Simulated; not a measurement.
# Computed properties of CaMg2As2

```xyz
5
Lattice="4.3400 0.0000 0.0000 -2.1700 3.7586 0.0000 0.0000 0.0000 7.1300" Properties=species:S:1:pos:R:3 pbc="T T T"
Ca    0.0000    0.0000    0.0000
Mg    0.0000    2.5057    4.5218
Mg    2.1700    1.2529    2.6082
As    0.0000    2.5057    1.7875
As    2.1700    1.2529    5.3425
```

Atoms are numbered in the order listed.

The cell is COD entry 7221199, as deposited and not checked against the literature; nothing was relaxed.

Levels of theory: DFT, PBE, all-electron LAPW, scalar-relativistic; DFT, PBE, PAW with the program's default frozen-core files, scalar-relativistic.

For LAPW: a Γ-centred 7×7×4 k mesh, Fermi–Dirac smearing of 0.08 eV, basis error target 0.5 meV/atom, no spin polarisation. PAW takes a cutoff of 420 eV at this cell. The runs share mesh, smearing and spin set-up. Values come from LAPW unless marked.

```
Pressure at this cell                                                                                                  : 1.09 GPa
Bader charges (from the PAW run)                                                                                       : Ca1 +1.40, Mg2 +1.53, As4 -2.23 e
Band gap                                                                                                               : 1.28 eV, indirect from Γ to M (0.5, 0, 0)
Löwdin charges (with 0.62 e of the cell spilling out of the atomic basis, so their sizes and signs hang on that basis) : Ca1 1.54, Mg2 1.33, As4 -1.79 e
Volume per atom                                                                                                        : 157.0 bohr³
```

Q: Give the computed value. Smallest direct gap on the path.

A: 1.67 eV.

Q: Give the computed value. Stress xx, yy, zz (compression positive).

A: 1.27, 1.27, 0.73 GPa.

Q: Give the computed value. Largest force.

A: 0.123 eV/Å on As4.

Of two timed runs behind this (inputs of 5 atoms), the shorter needed 19 s of wall time and the longer 34 s, on 2 threads (processor not recorded). The program was a development build.
